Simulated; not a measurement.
What DFT gives for ScCuO2

```xyz
8
Lattice="3.2036 0.0000 0.0000 -1.6018 2.7744 0.0000 0.0000 0.0000 11.2518" Properties=species:S:1:pos:R:3 pbc="T T T"
Sc    0.0000    0.0000    0.0000
Sc    0.0000    0.0000    5.6259
O    -0.0002    1.8497    1.0059
O     1.6016    0.9247    6.6318
O    -0.0002    1.8497    4.6200
O     1.6018    0.9250   10.2459
Cu   -0.0002    1.8497    2.8130
Cu    1.6016    0.9247    8.4389
```

Level: PBE, with U_eff = 3.02 eV on Cu d (all-electron-ortho-atomic projectors), no spin polarisation; 420 eV; 9×9×3 Γ-centred mesh; methfessel-paxton occupations (width 0.0483 eV); the program, fixed geometry.

(1) How is the charge shared?

(2) What is the band gap?

(3) Describe some of the short contacts.

(4) What does the stress say?

Origin: a database entry at a rescaled volume.

Answers

(1) Bader charges in e: Sc +2.03, Cu +0.53, O -1.28. In the mean Sc gives up most and O takes most.

(2) The gap is 2.81 eV, indirect (the least direct gap found is 2.84 eV).

(3) O–Cu at 1.81 Å: least valence density 0.90 e/Å³ and ELF 0.24 there. Sc–O at 2.11 Å: least valence density 0.50 e/Å³ and ELF 0.16 there. Both are smooth PAW fields, read partly inside the augmentation spheres.

(4) The pressure is 7.2 GPa (compression positive), so with the atoms held at these fractions the cell would first expand. The principal stresses 4.9, 4.9, 12.0 GPa differ, so its shape would change too.

Time and hardware: the run behind this (8 atoms in its input) needed 86 s on one thread (processor not recorded). The program was a development build.
